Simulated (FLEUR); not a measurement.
Crystal: TiS.

```xyz
2
Lattice="3.2672 0.0000 0.0000 -1.6336 2.8295 0.0000 0.0000 0.0000 3.2171" Properties=species:S:1:pos:R:3 pbc="T T T"
Ti    1.6336    0.9432    0.0000
S     0.0000    0.0000    1.6085
```

The cell comes from a database or a generator and needn't be the stable form of this composition.

- Program: FLEUR MaX-R8.1 (later development tree)
- Task: single point
- Functional: PBE
- Potentials or basis: all-electron
- Basis: FLAPW
- Kmax: 4.97 1/bohr
- k mesh: 9 × 9 × 8
- Occupations: fermi-dirac, width 0.05 eV
- Spin: no spin polarisation
- Gmax: 15.4 1/bohr
- Muffin-tin radii: Ti 2.24, S 1.97 bohr
- lmax: Ti 9, S 8
- Local orbitals a species: Ti 5, S 4
- Max iterations: 60
- Mixing factor: 0.05
- Mixer: Anderson
- Mixer history: 15
- Density convergence: 1e-05 me/bohr^3

On this cell: largest force under 0.003 eV/Å; band gap on the k mesh none (metal or under the smearing width).

The same run follows on a disturbed copy (atoms moved at random, drawn with an rms of 0.05 Å):

```
Ti S
1.0
     3.26717    0.00000    0.00000
    -1.63359    2.82945    0.00000
     0.00000    0.00000    3.21706
Ti S
1 1
Direct
  0.66469 0.32228 0.99974
  0.99691 0.99249 0.49199
```

**Question.** What changes?

**Answer.** The energy (extrapolated to zero smearing) moves by +1.6 meV/atom; largest force 0.222 eV/Å; band gap on the k mesh none (metal or under the smearing width).

Forces in eV/Å, atoms in the order of the input:
```
Ti  -0.092  0.097 -0.177
S    0.092 -0.097  0.177
```

Time and hardware: of two timed runs behind this (PBE single point; inputs of 2 atoms), the shorter took 2.5 min of wall time and the longer 22 min, on one thread of Arm Neoverse V1. Launch command: `inpgen -f crystal.txt -profile fastHighL; fleur_MPI`. The hosts were shared with other jobs, which can slow a run.
